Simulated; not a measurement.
**Structure search for FeGe**

Method: DFT PBE, scalar-relativistic, plane waves, PAW. Settings: cutoff 420 eV, Γ-centred meshes spaced at most about 0.3 Å⁻¹, and about 0.25 Å⁻¹ or finer for metals (2π included), Gaussian smearing. Spin is collinear in cells that carry moments; the others ran without spin or lost their moments.

Energies over the elements count from the elements' standard structures at the same level, with no fitted energy shifts.

Temperature and zero-point effects are left out. Larger cells and other orderings weren't all tried, so the list isn't exhaustive. The k mesh leaves some 4 meV/atom of noise in the energy of each metallic cell. Another magnetic order may lie lower.

Invented guesses and database cells were relaxed alike, and ends that match in structure, energy and magnetic state were merged. ΔE counts from the first row. Coordination counts Ge atoms around Fe (those within 1.25 times the shortest such distance or 1.15 times the sum of covalent radii, 1.27 where that leaves under three; a slash parts the counts of unlike sites). The ends were matched against large subsets of the Crystallography Open Database and the Materials Project, so a missing match doesn't prove that a structure is unreported.

```
#                                    reached from               type and space group  atoms  Å³/atom  coordination  ΔE (meV/atom)  gap on mesh (eV)           moments       in databases
1                        a Materials Project cell             CoSn, P6/mmm (No. 191)      6     14.4          Fe 6              0              0.00  parallel, 1.4 μB  Materials Project
2                        a Materials Project cell                      C2/m (No. 12)      8     13.8        Fe 6/7             23              0.00  parallel, 1.5 μB  Materials Project
3                      a cell as deposited in COD        FeSi (B20), P2_13 (No. 198)      8     12.7          Fe 7             32              0.00  parallel, 1.2 μB                COD
4                                 WC type (P-6m2)  tungsten carbide, P-6m2 (No. 187)      2     13.5          Fe 6            131              0.00  parallel, 1.7 μB           no match
5  CuAu (L1_0) type (P4/mmm), changed on relaxing  caesium chloride, Pm-3m (No. 221)      2     12.1          Fe 8            140              0.00              none           no match
6                                 WN type (Fm-3m)         rock salt, Fm-3m (No. 225)      2     15.1          Fe 6            500              0.00  parallel, 2.2 μB           no match
```

The lowest: Space group P6/mmm (No. 191), hexagonal, a = 4.959 Å, c = 4.052 Å. Ge on a site of symmetry 6/mmm has 6 Fe at 2.48 Å; Ge on a site of symmetry -6m2 has 6 Fe at 2.48 Å and 3 Ge at 2.86 Å; Fe has 6 Ge at 2.48 Å and 4 Fe at 2.48 Å. Its energy over the elements is −0.12 eV/atom. Whether it is stable depends on the other phases of the system, which aren't compared here. The Crystallography Open Database (COD) lists a cell that the form in P2_13 (No. 198) matches; that form lies 32 meV/atom higher at this level, which the functional's error, temperature, pressure or magnetic order may reverse in nature.

```
Ge Fe
1.0
     4.95938    0.00000    0.00000
    -2.47969    4.29495    0.00000
     0.00000    0.00000    4.05164
Ge Fe
3 3
Cartesian
  0.0000 0.0000 0.0000
  0.0000 2.8633 2.0258
  2.4797 1.4317 2.0258
  2.4797 0.0000 0.0000
  1.2398 2.1475 0.0000
  -1.2398 2.1475 0.0000
```

The second: Space group C2/m (No. 12), monoclinic, a = 11.888 Å, b = 3.921 Å, c = 4.886 Å, β = 104.1°. Around Ge on its first site lie 4 Fe at 2.41–2.49 Å, 2 Fe at 2.69 Å and 2 Ge at 2.73 Å; Ge on its second site has 6 Fe at 2.43–2.51 Å and 1 Fe at 2.78 Å; Fe on a site of symmetry 2/m has 2 Fe at 2.44 Å, 6 Ge at 2.47–2.49 Å and 2 Fe at 2.64 Å; around Fe on a second site of symmetry 2/m lie 6 Ge at 2.41–2.43 Å, 2 Fe at 2.44 Å and 2 Fe at 2.68 Å; 1 more site not described. Counting Ge atoms around Fe, the first has Fe 6 and the second has Fe 6/7. Cells relaxed within their symmetry can be saddle points. Some candidate types were left out of the draw beforehand, so a known form may be missing.
